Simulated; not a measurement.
## Which state of K$_{3}$VO$_{4}$ comes out lowest in this cell?

We look at K$_{3}$VO$_{4}$: the coordinates of a database entry, unrelaxed (space group I-42m), with 8 atoms per cell. Forces or pressure are large there, so the entry is far from the computed equilibrium and may be faulty or of a sample under other conditions. Source: COD entry 1536261, which need not be the ambient phase.

```yaml
crystal:
  lattice:
    - [-2.96500, 2.96500, 4.05500]
    - [2.96500, -2.96500, 4.05500]
    - [2.96500, 2.96500, -4.05500]
  atoms:
    - { symbol: V, position: [0.00000, 0.00000, 0.00000] }
    - { symbol: K, position: [0.75000, 0.25000, 0.50000] }
    - { symbol: K, position: [0.25000, 0.75000, 0.50000] }
    - { symbol: O, position: [0.26530, 0.26530, 0.34060] }
    - { symbol: O, position: [0.73470, 0.07530, 0.00000] }
    - { symbol: O, position: [0.92470, 0.92470, 0.65940] }
    - { symbol: O, position: [0.07530, 0.73470, 0.00000] }
    - { symbol: K, position: [0.50000, 0.50000, 0.00000] }
```

Numbers behind element symbols give the atom's place in this list.

These are results of DFT, LDA, PAW, plane waves, scalar-relativistic in a development build ahead of 0.2.0, not measurements.

| Item | Value |
| --- | --- |
| Plane-wave cutoff | 420 eV |
| k-point mesh | 4×4×5 (Γ-centred) |
| Occupations | Fermi–Dirac smearing, 0.1 eV |
| Valence electrons | 64 |

Gaps of semilocal functionals run low against measured ones. 

The mesh has less symmetry than the lattice, which lowers the symmetry of the run.

Orders that need a larger cell or non-collinear spins weren't tried.

Plain SCF: the run stops at the first self-consistent solution.

Task: The cell was converged 4 times from various starts and settings. Describe the lowest state found.

Result: Non-magnetic, a gap of 3.53 eV on the k-mesh.

Task: Which atoms feel the largest force in the lowest state, and how large is it?

Result: O4, O5, O6, O7: 4.63 eV/Å.

Machine: 2 threads of Intel(R) Xeon(R) Platinum 8559C (shared host).

Task: Estimate the wall time and peak memory of the run “usual moment, plain SCF [V1 2.00 μB]” on this machine.

Result: 12 s, 0.56 GiB (15 iterations, 27 k-points after symmetry).
